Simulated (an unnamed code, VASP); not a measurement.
Given: the input of a run of VASP 6.6.1 on CoO.

File INCAR:

```
SYSTEM = CoO
PREC = Accurate
ENCUT = 520
EDIFF = 1E-7
ISMEAR = -1
SIGMA = 0.05
LREAL = .FALSE.
LASPH = .TRUE.
NELM = 80
ALGO = Normal
ISIF = 2
LWAVE = .FALSE.
LCHARG = .FALSE.
GGA = PS
NBANDS = 14
```

The input KPOINTS:

```
regular mesh
0
G
  10 10 10
  0 0 0
```

Contents of POSCAR:

```
CoO
1.0
    1.6022198417      0.9250420569      2.5664708903
   -1.6022198417      0.9250420569      2.5664708903
    0.0000000000     -1.8500841138      2.5664708903
Co O
1 1
Direct
    0.9989783200      0.9989783200      0.9989783200
    0.7510210300      0.7510210300      0.7510210300
```

Potentials or basis: VASP PAW PBE potentials, release 64 (Co, O).

Run with:

```console
$ cat potpaw_PBE.64/Co/POTCAR potpaw_PBE.64/O/POTCAR > POTCAR
$ mpirun -np 1 vasp_std > vasp.out
```

Problem. Translate it to the unnamed code. Potentials there: all-electron LAPW, scalar-relativistic.

Solution. As run (the cutoff follows the program's own potentials):

The input input.yaml:

```yaml
crystal:
  lattice:
    - [1.6022198417, 0.9250420569, 2.5664708903]
    - [-1.6022198417, 0.9250420569, 2.5664708903]
    - [0.0, -1.8500841138, 2.5664708903]
  atoms:
    - { symbol: Co, position: [0.99897832, 0.99897832, 0.99897832] }
    - { symbol: O, position: [0.75102103, 0.75102103, 0.75102103] }
kpoints:
  mp_grid: { grid: [10, 10, 10] }
scf:
  occupations: { method: fermi_dirac, width: 0.05 }
hamiltonian:
  xc: pbesol
  pseudopotentials: { kind: all_electron, lapw: { basis_error: 0.001 } }
output:
  forces: true
  stress: true
  eigenvalues: true
```

Potentials or basis: all-electron LAPW, scalar-relativistic.

Launch:

```console
$ dft run input.yaml --threads 2 --pin off --max-ram 6144MiB --backend cpu --events-out ev --progress --plain --runs-dir out
```

Both were run:

|  | VASP | unnamed code | unnamed code less VASP |
| --- | --- | --- | --- |
| gap on the k mesh at the Fermi level (eV) | none | none | - |
| pressure (GPa) | -21.6 | -21.7 | -0.07 |
| largest component of the traceless stress (GPa) | 1.55 | 1.42 | -0.128 |
| rms of the force components (eV/Å) | 0.103 | 0.097 | -0.0064 |

Atom by atom the forces differ by 0.006 eV/Å (rms over components). A gap of «none» marks a metal or a gap that the smearing closes. The unnamed code ran all-electron here, so the differences hold the error of VASP's frozen core and of both bases.

Caveats: an odd number of electrons without spin polarisation forces a metal; a magnetic or distorted state may lie lower; the run has no spin polarisation; semilocal functionals often make such compounds metallic where correlation or magnetic order opens a gap, which also shifts bond lengths; so large a pressure means that the cell lies far from this level's equilibrium, or that cutoff or potentials fall short (VASP); the potentials were made for another functional, which shifts forces and pressure (VASP). Spin polarisation is off, so any magnetic state and its effect on volume and gap are missing.

Run times:

|  | VASP | unnamed code |
| --- | --- | --- |
| wall time | not given | 18 s |
| run on | 1 core | 2 threads |
| processor | Intel Xeon Platinum 8488C (Sapphire Rapids) | Arm Neoverse V2 |
| launch command | `mpirun -np 1 vasp_std > vasp.out` | `dft run input.yaml --threads 2 --pin off --max-ram 6144MiB --backend cpu --events-out ev --progress --plain --runs-dir out` |

Each run was timed once on a host shared with other jobs, which can slow it. A time includes anything else that the run computed. The unnamed code was a development build.
